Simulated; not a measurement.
# LaTiNO2: gradients and densities at the nuclei, part 2 of 2

Aim: the electric field gradients, contact densities and, where there is spin, contact fields at the nuclei of LaTiNO2, and how far they depend on positions and on the level of theory. The cell is a computed entry of the Materials Project. Planned: a single point, then r2SCAN.

DFT, PBE, plane-wave PAW, default files, scalar-relativistic, as far as a step names no other. The steps go on from the part before.

### Step 3. Functional r2SCAN

input.yaml

```yaml
crystal:
  lattice:
    - [5.575184, 0.0, 0.0]
    - [0.0, 5.563767, 0.0]
    - [-0.012535, 0.0, 8.069109]
  atoms:
    - { symbol: La, position: [0.251483, 0.50648, 0.242026] }
    - { symbol: La, position: [0.244618, 0.504432, 0.757673] }
    - { symbol: La, position: [0.748517, 0.00648, 0.757974] }
    - { symbol: La, position: [0.755382, 0.004432, 0.242327] }
    - { symbol: Ti, position: [0.735423, 0.507346, 0.002543] }
    - { symbol: Ti, position: [0.752613, 0.50367, 0.485025] }
    - { symbol: Ti, position: [0.264577, 0.007346, 0.997457] }
    - { symbol: Ti, position: [0.247387, 0.00367, 0.514975] }
    - { symbol: "N", position: [0.44886, 0.296294, 0.999951] }
    - { symbol: "N", position: [0.758434, 0.500748, 0.253285] }
    - { symbol: "N", position: [0.55114, 0.796294, 4.9e-05] }
    - { symbol: "N", position: [0.241566, 0.000748, 0.746715] }
    - { symbol: O, position: [0.554688, 0.1965, 0.49905] }
    - { symbol: O, position: [0.93986, 0.17944, 0.999828] }
    - { symbol: O, position: [0.05872, 0.309204, 0.498455] }
    - { symbol: O, position: [0.768968, 0.495944, 0.749224] }
    - { symbol: O, position: [0.445312, 0.6965, 0.50095] }
    - { symbol: O, position: [0.06014, 0.67944, 0.000172] }
    - { symbol: O, position: [0.94128, 0.809204, 0.501545] }
    - { symbol: O, position: [0.231032, 0.995944, 0.250776] }
kpoints:
  mp_grid: { grid: [4, 4, 3] }
scf:
  occupations: { method: fermi_dirac, width: 0.02 }
hamiltonian:
  xc: r2scan
  pseudopotentials: { kind: paw }
output:
  forces: true
  stress: true
  populations: true
  efg:
    quadrupole_moments_barn: { La: 0.206, Ti: 0.247, "N": 0.02044, O: -0.02558 }
    contact_densities: true
  write_density: true
  write_potential: true
  elf: true
  volumetric_format: npy
```

Launch:

```
> dft run input.yaml --threads 1 --pin off --max-ram 2560MiB --backend cpu --events-out ev --progress --plain --runs-dir out
```

The program printed:

```text
Warning: RAYON_NUM_THREADS=1 ignored (pool sized by the plan → 1); use --threads N
La: projections on atomic orbitals take those of the free atom [Kr 4d10] 4f0 5s2 5p6 5d1 6s2, of charge +0.00 (hamiltonian.pseudopotentials.projection_atoms); the dataset's partial waves leave at most 1.9e-5 of an orbital's norm unspanned inside its sphere
La: output.efg is read without spin–orbit coupling, which moves field gradients at and beside such atoms by some per cent and up to a factor of two; PAW files take it under magnetization.noncollinear and magnetization.spin_orbit
Engine: dft, x86_64-unknown-linux-gnu
Pseudopotentials: kind: paw
Pseudopotential: La, paw, valence charge 11, recommended cutoff 500 eV (meta_gga), La.paw
Pseudopotential: Ti, paw, valence charge 12, recommended cutoff 500 eV (meta_gga), Ti.paw
Pseudopotential: N, paw, valence charge 5, recommended cutoff 500 eV (meta_gga), N.paw
Pseudopotential: O, paw, valence charge 6, recommended cutoff 500 eV (meta_gga), O.paw
Functional definition: r2SCAN
  parameter k0 = 0.174
  parameter k1 = 0.065
  parameter a1 = 4.9479
  exchange = r2scan_x(k0 = k0, k1 = k1, a1 = a1)
  correlation = r2scan_c
Crystal: 20 atoms, lattice volume = 250.296 Å³
Basis set: ecut = 500 eV, 6345 PW (Γ), exchange–correlation on 180×180×240 points (64 copies of the dense FFT grid, shifted against one another)
Bands: 100, of which v1, the nominal top of the filled ones, is band 80 counted from 1 (79 counted from 0)
Symmetry: 2 space group operations
Space group: P21 (ITA 4), of the structure as read, at distance tolerance 6.3e-5 Å
k-points: 21 of 48 (time reversal used)
Non-local potential: La, projectors of the file, l = 0: 3, l = 1: 2, l = 2: 2, l = 3: 3
Non-local potential: Ti, projectors of the file, l = 0: 3, l = 1: 2, l = 2: 3, l = 3: 1
Non-local potential: N, projectors of the file, l = 0: 2, l = 1: 2, l = 2: 1
Non-local potential: O, projectors of the file, l = 0: 2, l = 1: 2, l = 2: 1
PAW form: soft (Blöchl's): semilocal exchange-correlation on the pseudo side does not see the compensation charge
PAW frozen core: La, regenerated for the run's functional (the file was generated under x = pbe(κ = 0.804, μ = 0.2195149727645171), c = pbe(β = 0.06672455060314922))
PAW frozen core: Ti, regenerated for the run's functional (the file was generated under x = pbe(κ = 0.804, μ = 0.2195149727645171), c = pbe(β = 0.06672455060314922))
PAW frozen core: N, regenerated for the run's functional (the file was generated under x = pbe(κ = 0.804, μ = 0.2195149727645171), c = pbe(β = 0.06672455060314922))
PAW frozen core: O, regenerated for the run's functional (the file was generated under x = pbe(κ = 0.804, μ = 0.2195149727645171), c = pbe(β = 0.06672455060314922))
PAW one-centre angular grid: La, 974 points (default); XC on 160 Gauss nodes
PAW one-centre angular grid: Ti, 590 points (default); XC on 160 Gauss nodes
PAW one-centre angular grid: N, 302 points (default); XC on 160 Gauss nodes
PAW one-centre angular grid: O, 302 points (default); XC on 160 Gauss nodes
Initial density: superposition of atomic densities (neutral atoms: chi_scale 0, normalization atom), corrected by the library's trained network
Initial wavefunctions: pseudopotential atomic-orbital guess
Functional: x = r2scan, c = r2scan; τ floored in thin density (d = 2e-4 eV/Å³)
SCF iter   1: F=—  HF=-41202.719843 eV  |F-HF|=—  |Δ(HF+E_count)|=         —  Δρ=2.30e-2  dr2=1.66e0  dr2_τ=1.16e0  ethr=1.77e-3  ⟨swp⟩=6.8  Hψ=8649  notcnv=0  defer=116
preconditioner: auto → Resta (q_TF=auto, 2.532 Å⁻¹)  ε∞=5.6  [insulator: Δε(μ)=1.927 eV  Ē_g=12.013 eV  σ=0.020 eV  W_gap=1.00  n_scr=66 (ndim 8)  ℏωp=25.7 eV  f_vac=0.000  D(μ)=0.00/eV (n_scr^D=0)  ε∞_Penn≈5.6]
SCF iter   2: F=—  HF=-41203.095104 eV  |F-HF|=—  |Δ(HF+E_count)|=   3.75e-1  Δρ=1.11e-2  dr2=2.34e-1  dr2_τ=8.45e-2  ethr=1.04e-3  ⟨swp⟩=4.0  Hψ=4377  notcnv=0  defer=278
SCF iter   3: F=—  HF=-41203.068043 eV  |F-HF|=—  |Δ(HF+E_count)|=   2.71e-2  Δρ=4.44e-3  dr2=3.69e-2  dr2_τ=2.71e-3  ethr=1.46e-4  ⟨swp⟩=3.0  Hψ=2944  notcnv=0  defer=278
SCF iter   4: F=—  HF=-41203.064872 eV  |F-HF|=—  |Δ(HF+E_count)|=   3.17e-3  Δρ=1.69e-3  dr2=8.39e-3  dr2_τ=1.07e-3  ethr=2.31e-5  ⟨swp⟩=3.1  Hψ=3165  notcnv=0  defer=278
SCF iter   5: F=—  HF=-41203.064043 eV  |F-HF|=—  |Δ(HF+E_count)|=   8.29e-4  Δρ=5.51e-4  dr2=6.17e-4  dr2_τ=7.58e-5  ethr=5.25e-6  ⟨swp⟩=2.1  Hψ=2796  notcnv=0  defer=278
SCF iter   6: F=—  HF=-41203.064082 eV  |F-HF|=—  |Δ(HF+E_count)|=   3.89e-5  Δρ=2.56e-4  dr2=1.93e-4  dr2_τ=2.52e-5  ethr=3.85e-7  ⟨swp⟩=2.0  Hψ=2821  notcnv=0  defer=278
SCF iter   7: F=—  HF=-41203.064074 eV  |F-HF|=—  |Δ(HF+E_count)|=   8.49e-6  Δρ=1.08e-4  dr2=3.40e-5  dr2_τ=1.56e-6  ethr=1.21e-7  ⟨swp⟩=2.0  Hψ=2624  notcnv=0  defer=278
SCF iter   8: F=—  HF=-41203.063932 eV  |F-HF|=—  |Δ(HF+E_count)|=   1.42e-4  Δρ=5.03e-5  dr2=6.64e-6  dr2_τ=7.09e-7  ethr=2.12e-8  ⟨swp⟩=2.0  Hψ=3370  notcnv=0  defer=278
SCF iter   9: F=—  HF=-41203.063931 eV  |F-HF|=—  |Δ(HF+E_count)|=   7.03e-7  Δρ=2.39e-5  dr2=1.77e-6  dr2_τ=4.65e-8  ethr=4.15e-9  ⟨swp⟩=2.0  Hψ=2463  notcnv=0  defer=278
SCF iter  10: F=-41203.063931 eV  HF=-41203.063931 eV  |F-HF|=3.30e-8  |Δ(HF+E_count)|=   2.19e-7  Δρ=4.29e-6  dr2=4.94e-8  dr2_τ=4.19e-9  ethr=6.25e-11  ⟨swp⟩=24.9  Hψ=19673  notcnv=0
SCF 1 converged in 10 iterations: F = -41203.063931 eV  dr2 = 4.94e-8
SCF converged after 10 iterations
Free energy (F): -41203.063931 eV
Harris-Foulkes:  -41203.063931 eV  (|F-HF|=3.30e-8)
Internal energy: -41203.063931 eV  (E = F + TS)
E sigma→0 (E₀):  -41203.063931 eV
Fermi energy:    12.887040 eV
--- Per-component energies (eV) ---
  E_band       = -596.731861
  E_kinetic    = 3796.345087
  E_local      = -7648.874488  (includes V_loc(G=0)·N_el)
  E_nonlocal   = 947.611020
  E_hartree    = 2936.439915
  E_xc         = -1741.277953
  E_vxc        = -2376.440477  (∫ρ·V_xc dr)
  E_paw        = -27763.841693  (= ΣΔE_a)
  E_vpaw       = -1331.304202  (= ΣTr[D̂ρ^β])
  E_aug_tail   = 0.008334  (compensation charges beyond the density's cutoff)
  E_vtau       = 143.042768  (kinetic-family band-sum trace: ∫τ·v_τ [+ j·A + Jᵃ·Aᵃ] dr)
  E_ewald      = -11728.360589
  E_core_change = -1.113565  (= ΣΔE_core)
  E_smearing   = -0.000000  (= −TS)
  E_closure    = 0.000000  (closes the sum)
  Σ components = -41203.063931   (vs F -41203.063931, Δ=0.00e0)
--- Forces (eV/Å), atoms counted from 1 ---
  atom   1  La    -0.02372501    -0.00410105     0.01602862
  atom   2  La     0.02149376     0.00390938    -0.00863290
  atom   3  La     0.02372501    -0.00410105    -0.01602862
  atom   4  La    -0.02149376     0.00390938     0.00863290
  atom   5  Ti    -0.10049489     0.09840080     0.00737847
  atom   6  Ti     0.00640557     0.03581177    -0.21737958
  atom   7  Ti     0.10049489     0.09840080    -0.00737847
  atom   8  Ti    -0.00640557     0.03581177     0.21737958
  atom   9  N      0.06209480    -0.19005606     0.01816478
  atom  10  N     -0.03162961    -0.00407544     0.27051963
  atom  11  N     -0.06209480    -0.19005606    -0.01816478
  atom  12  N      0.03162961    -0.00407544    -0.27051963
  atom  13  O     -0.09725571     0.07538080    -0.00869234
  atom  14  O      0.22163358     0.12551589     0.01922084
  atom  15  O     -0.07347859    -0.09928425     0.00131178
  atom  16  O     -0.08365760    -0.04152341     0.01304153
  atom  17  O      0.09725571     0.07538080     0.00869234
  atom  18  O     -0.22163358     0.12551589    -0.01922084
  atom  19  O      0.07347859    -0.09928425    -0.00131178
  atom  20  O      0.08365760    -0.04152341    -0.01304153
  max |Σ_I F_I| component: 4.32e-5 eV/Å
--- Stress (GPa, compression-positive) ---
       -3.583992       0.000000       0.036400
        0.000000      -3.517641      -0.000000
        0.036401      -0.000000      -3.817002
  P = ⅓ Tr σ = -3.6395 GPa (-36.395 kbar)
--- PAW observables at the nuclei: V_zz in 10²¹ V/m², potentials from the cell's mean, atoms counted from 1 ---
  atom   1  La V_zz =   -14.314144   η = 0.5043   by run symmetry: allowed   C_q = -71.2996 MHz
            electrostatic potential = -9877.089507 V   contact ρ = 2245795.219896 e/Å³
  atom   2  La V_zz =   -13.939022   η = 0.4553   by run symmetry: allowed   C_q = -69.4311 MHz
            electrostatic potential = -9877.103240 V   contact ρ = 2245795.521039 e/Å³
  atom   3  La V_zz =   -14.314144   η = 0.5043   by run symmetry: allowed   C_q = -71.2996 MHz
            electrostatic potential = -9877.089507 V   contact ρ = 2245795.219896 e/Å³
  atom   4  La V_zz =   -13.939022   η = 0.4553   by run symmetry: allowed   C_q = -69.4311 MHz
            electrostatic potential = -9877.103240 V   contact ρ = 2245795.521039 e/Å³
  atom   5  Ti V_zz =    +1.353369   η = 0.4336   by run symmetry: allowed   C_q = +8.0829 MHz
            electrostatic potential = -2531.428811 V   contact ρ = 56728.796438 e/Å³
  atom   6  Ti V_zz =    -4.791565   η = 0.0534   by run symmetry: allowed   C_q = -28.6173 MHz
            electrostatic potential = -2530.634596 V   contact ρ = 56728.363668 e/Å³
  atom   7  Ti V_zz =    +1.353369   η = 0.4336   by run symmetry: allowed   C_q = +8.0829 MHz
            electrostatic potential = -2531.428811 V   contact ρ = 56728.796438 e/Å³
  atom   8  Ti V_zz =    -4.791565   η = 0.0534   by run symmetry: allowed   C_q = -28.6173 MHz
            electrostatic potential = -2530.634596 V   contact ρ = 56728.363668 e/Å³
  atom   9  N  V_zz =    -2.296641   η = 0.4228   by run symmetry: allowed   C_q = -1.1351 MHz
            electrostatic potential = -521.700523 V   contact ρ = 1412.604187 e/Å³
  atom  10  N  V_zz =    -2.772279   η = 0.0216   by run symmetry: allowed   C_q = -1.3702 MHz
            electrostatic potential = -521.401519 V   contact ρ = 1412.647021 e/Å³
  atom  11  N  V_zz =    -2.296641   η = 0.4228   by run symmetry: allowed   C_q = -1.1351 MHz
            electrostatic potential = -521.700523 V   contact ρ = 1412.604187 e/Å³
  atom  12  N  V_zz =    -2.772279   η = 0.0216   by run symmetry: allowed   C_q = -1.3702 MHz
            electrostatic potential = -521.401519 V   contact ρ = 1412.647021 e/Å³
  atom  13  O  V_zz =    +1.903117   η = 0.1320   by run symmetry: allowed   C_q = -1.1771 MHz
            electrostatic potential = -628.848925 V   contact ρ = 2152.064812 e/Å³
  atom  14  O  V_zz =    +1.243503   η = 0.8884   by run symmetry: allowed   C_q = -0.7691 MHz
            electrostatic potential = -629.335296 V   contact ρ = 2152.207176 e/Å³
  atom  15  O  V_zz =    +1.942373   η = 0.7279   by run symmetry: allowed   C_q = -1.2014 MHz
            electrostatic potential = -628.873591 V   contact ρ = 2152.067150 e/Å³
  atom  16  O  V_zz =    +0.345331   η = 0.6363   by run symmetry: allowed   C_q = -0.2136 MHz
            electrostatic potential = -629.147156 V   contact ρ = 2152.106962 e/Å³
  atom  17  O  V_zz =    +1.903117   η = 0.1320   by run symmetry: allowed   C_q = -1.1771 MHz
            electrostatic potential = -628.848925 V   contact ρ = 2152.064812 e/Å³
  atom  18  O  V_zz =    +1.243503   η = 0.8884   by run symmetry: allowed   C_q = -0.7691 MHz
            electrostatic potential = -629.335296 V   contact ρ = 2152.207176 e/Å³
  atom  19  O  V_zz =    +1.942373   η = 0.7279   by run symmetry: allowed   C_q = -1.2014 MHz
            electrostatic potential = -628.873591 V   contact ρ = 2152.067150 e/Å³
  atom  20  O  V_zz =    +0.345331   η = 0.6363   by run symmetry: allowed   C_q = -0.2136 MHz
            electrostatic potential = -629.147156 V   contact ρ = 2152.106962 e/Å³
--- Band table (eV; the first three rows and the last of 21) ---
  k-point 0: bands = ["-47.3172", "-47.3147", "-46.6244", "-46.6220", "-22.5948", "-22.5928", "-22.5354", "-22.5333", "-22.4538", "-22.4459", "-21.8751", "-21.8725", "-21.8666", "-21.8574", "-21.8181", "-21.8176", "-20.0815", "-20.0091", "-19.9810", "-19.9314", "-7.6314", "-6.9028", "-6.8513", "-6.4876", "-6.4421", "-6.3321", "-6.1567", "-6.0356", "-3.9113", "-3.7626", "-3.7451", "-3.7314", "-3.3002", "-3.2149", "-3.2127", "-3.1230", "-3.1070", "-3.1049", "-2.7024", "-2.3962", "-1.2341", "-1.2251", "-0.2799", "-0.1976", "6.6439", "6.7050", "7.1003", "7.2701", "7.6974", "7.8528", "7.8764", "7.9550", "7.9847", "8.1074", "8.1793", "8.2351", "8.5698", "8.6288", "8.8393", "9.0887", "9.1877", "9.2925", "9.4619", "9.4827", "9.6729", "9.7668", "9.9047", "10.0917", "10.0985", "10.3555", "10.3585", "10.3637", "10.7684", "10.7849", "10.8819", "11.1918", "11.5097", "11.5882", "11.7865", "12.1344", "13.6504", "13.8525", "13.8938", "14.2567", "14.7439", "15.0260", "15.1507", "15.1874", "15.6821", "15.6871", "15.7880", "15.9467", "16.0557", "16.1006", "16.1256", "16.2367", "16.2617", "16.2673", "16.3157", "16.3494"]
[... 3 lines left out ...]
--- Löwdin populations: 20 sites ---
  site symbol       q [e]
     0     La     10.0804
     1     La     10.0813
     2     La     10.0804
     3     La     10.0813
     4     Ti     10.7401
     5     Ti     10.6649
     6     Ti     10.7401
     7     Ti     10.6649
     8      N      5.6839
     9      N      5.7101
    10      N      5.6839
    11      N      5.7101
    12      O      6.6982
    13      O      6.6716
    14      O      6.6820
    15      O      6.7462
    16      O      6.6982
    17      O      6.6716
    18      O      6.6820
    19      O      6.7462
  spilling = 0.003015 (of n_electrons = 160.000000)
```

It took 2 min on 1 thread of Intel Xeon Platinum 8488C (Sapphire Rapids), shared host; peak memory 1.2 GiB.

The run ends with gap on the mesh 1.51 eV, largest force 0.272 eV/Å, pressure -3.6 GPa.

Against step 2 (V_zz in 10²¹ V/m²):

```
site   atoms  V_zz, PBE  V_zz, r2SCAN  η, PBE  η, r2SCAN
 La1    1, 3     -14.07        -14.31    0.51       0.50
 La2    2, 4     -13.68        -13.94    0.46       0.46
 Ti5    5, 7       1.35          1.35    0.39       0.43
 Ti6    6, 8      -4.96         -4.79    0.05       0.05
  N9   9, 11      -2.49         -2.30    0.37       0.42
 N10  10, 12      -3.00         -2.77    0.02       0.02
 O13  13, 17       1.67          1.90    0.14       0.13
 O14  14, 18       1.17          1.24    0.90       0.89
 O15  15, 19       1.68          1.94    0.75       0.73
 O16  16, 20       0.23          0.35    0.78       0.64
```

The sizes of the gradients above 0.15 moved by 7 % in the median, 50 % at the site that moves most (small gradients counted from 0.15; O16, 0.23 to 0.35). The cutoff follows the datasets, from 420 to 500 eV.

Density in a lattice plane of the grid's cell (edges 5.58 and 8.07 Å, at 0.001 of the third edge), which holds La and Ti and N and O.

Ten even steps from ' ' (0.08 e/Å³) to '@' (9.93 e/Å³):
```
      --##++..                  
        ..                      
                      ......    
      ::::..        ..........  
    ..----::        ..........  
      ::--..        ..........  
        ..              ..      
      ..::..                    
    ..**%%++..                  
    ::##@@##..                  
      --++::                    
                                
                        ..      
    ..--==..        ..........  
    ::**##--        ..........  
    ..--==..        ..........  
                      ......    
                                
      --**++..                  
    ..**@@%%--                  
```
Columns run along the first of these edges and rows up along the second, over one cell in 16 and 20 even steps from the bottom left corner. Atoms in the plane (fractional): La at (0.75, 0.76), La at (0.76, 0.24), Ti at (0.26, 1.00), Ti at (0.25, 0.51), N at (0.24, 0.75), O at (0.23, 0.25).

ELF in the same plane.

Ten even steps from '0' (0.00) to '9' (0.85):
```
4127575023200135
1002431011145311
0267764102899982
1599898417962696
1695079518930398
1698799516985896
0367765202799961
1014541000123211
2056364023200023
3055055034310145
2037772023200023
0001210011123210
0267764102699972
0599898206985896
1696399308940298
0599898207972697
0257753002799983
1001330011135311
4127674023200135
5146036134310256
```
Columns run along the first of these edges and rows up along the second, over one cell in 16 and 20 even steps from the bottom left corner. Atoms in the plane (fractional): La at (0.75, 0.76), La at (0.76, 0.24), Ti at (0.26, 1.00), Ti at (0.25, 0.51), N at (0.24, 0.75), O at (0.23, 0.25).

Both are smooth fields of the valence electrons: close to the nuclei they are not physical.

Outside the cores ELF peaks at 0.85 on the N–Ti line, 0.7 Å from N; 0.84 in the shell around N, 0.6 Å from N; 0.83 in the shell around O, 0.6 Å from O.

### Step 4. From gradients to spectra (values of step 2)

¹³⁹La (I = 7/2, Q = 206.0 mb) at 23.5 T, Larmor frequency 142.4 MHz. Second-order quadrupolar shifts of the central transition; chemical shifts are not computed, so all sites share one zero.

```
site  count  C_Q (MHz)     η  ν_Q (MHz)  δ_QIS (ppm)
 La1      2      -70.1  0.51       5.00       -669.8
 La2      2      -68.1  0.46       4.87       -624.1
```

¹³⁹La central transition, static powder:

kHz, intensity and a bar:
```
   -466.9          2 
   -411.7         28 ########
   -356.5         48 ##############
   -301.3         54 ################
   -246.1         62 ##################
   -190.9         79 ########################
   -135.7        100 ##############################
    -80.5         77 #######################
    -25.3         73 ######################
     29.9         65 ###################
     85.1         93 ############################
    140.4         62 ##################
    195.6         35 ##########
    250.8          2
```

### Step 5. What came out

What follows sums up all 2 parts.

```
                                 quantity                                                                                                       value
                           state (step 2)                                        gap on the mesh 1.26 eV, largest force 0.131 eV/Å, pressure -0.8 GPa
         V_zz by site, step 2 (10²¹ V/m²)                                    La1 -14.07, Ti6 -4.96, N10 -3.00, O15 1.68 (the largest of each element)
              largest C_Q in size, step 2                                                                                      70.1 MHz, ¹³⁹La at La1
step 3 (functional r2SCAN) against step 2  7 % in the median, 50 % at the site that moves most (small gradients counted from 0.15; O16, 0.23 to 0.35)
```

**Reading.** Site La1 (5 O at 2.42–2.84 Å, 4 N at 2.53–3.04 Å; also 3 O at 3.18–3.20 Å) carries the largest gradient. Between PBE and r2SCAN the gradients differ by up to 50 % at the worst site (7 % in the median). At 23.5 T the ¹³⁹La line of the largest coupling listed spans about 670 kHz, too broad for magic-angle spinning to narrow; it calls for wide-line methods. The gap, too, lacks spin–orbit coupling.

The gaps are Kohn-Sham values of a semilocal functional, not quasiparticle or optical gaps. Such gaps usually fall short of the measured ones.
